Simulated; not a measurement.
**Ti$_{2}$AlC at several levels of theory**

One geometry, relaxed with PBE, and single points on it; plane waves with PAW potentials, scalar-relativistic unless the row names spin-orbit coupling. No spin polarisation. Meshes are on the primitive cell of 8 atoms. Gaps are the least over mesh and band path; pressure is positive in compression. Smearing is Gaussian, 0.10 eV.

```
Ti Al C
1.0
     3.06633    0.00000    0.00000
    -1.53317    2.65552    0.00000
     0.00000    0.00000   13.74398
Ti Al C
4 2 2
Cartesian
  0.0000 1.7703 1.1442
  1.5332 0.8852 8.0162
  1.5332 0.8852 12.5998
  0.0000 1.7703 5.7278
  0.0000 1.7703 10.3080
  1.5332 0.8852 3.4360
  0.0000 0.0000 0.0000
  0.0000 0.0000 6.8720
```

```csv
level,cutoff (eV),k mesh,gap (eV),pressure (GPa),rough cost with bands (core-min)
PBE,420,12×12×4,0,0.0,2.2
```

What do r2SCAN, PBEsol give on the same cell?

| level | cutoff (eV) | k mesh | gap (eV) | pressure (GPa) | rough cost with bands (core-min) |
| --- | --- | --- | --- | --- | --- |
| r2SCAN | 500 | 12×12×4 | 0 | -1.4 | 3 |
| PBEsol | 420 | 12×12×4 | 0 | -4.3 | 2.2 |

Hardware used for the timed runs behind this: 2 threads of Arm Neoverse V1. The hosts were shared with other jobs. The program was a development build.
